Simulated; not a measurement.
The system is CaAs2Pd2.

```
Pd As Ca
1.0
    -2.15490    2.15490    5.11336
     2.15490   -2.15490    5.11336
     2.15490    2.15490   -5.11336
Pd As Ca
2 2 1
Direct
  0.25000 0.75000 0.50000
  0.75000 0.25000 0.50000
  0.62025 0.62025 0.00000
  0.37975 0.37975 0.00000
  0.00000 0.00000 0.00000
```

The cell is a database's computed one.

Base run:

- Program: an electronic-structure code
- Functional: LDA
- Potentials or basis: built-in PAW
- Cutoff: 420 eV (not typed: the program's choice for these potentials)
- k mesh: 9 × 9 × 9
- Occupations: fermi-dirac, width 0.05 eV
- Spin: no spin polarisation

Its results: band gap on the k mesh none (metal or under the smearing width); pressure -5.7 GPa.

Problem. The run is repeated on the same cell with these changes: functional from LDA to PBE. What comes out?

Solution. Band gap on the k mesh none (metal or under the smearing width); pressure 2.1 GPa.

PBE binds less tightly than LDA, so the same cell stands under more pressure.

Caveats: the PAW data sets come from PBE, with cores solved anew for the run's functional, which leaves a small shift of forces and pressure (some runs).

Wall times with 5 atoms in the input: PBE band structure, 12 s; LDA band structure, 14 s. They ran on 2 threads of Intel Xeon Platinum 8488C (Sapphire Rapids). The times give a sense of scale, and aren't a controlled comparison. The hosts were shared with other jobs. The program was a development build.
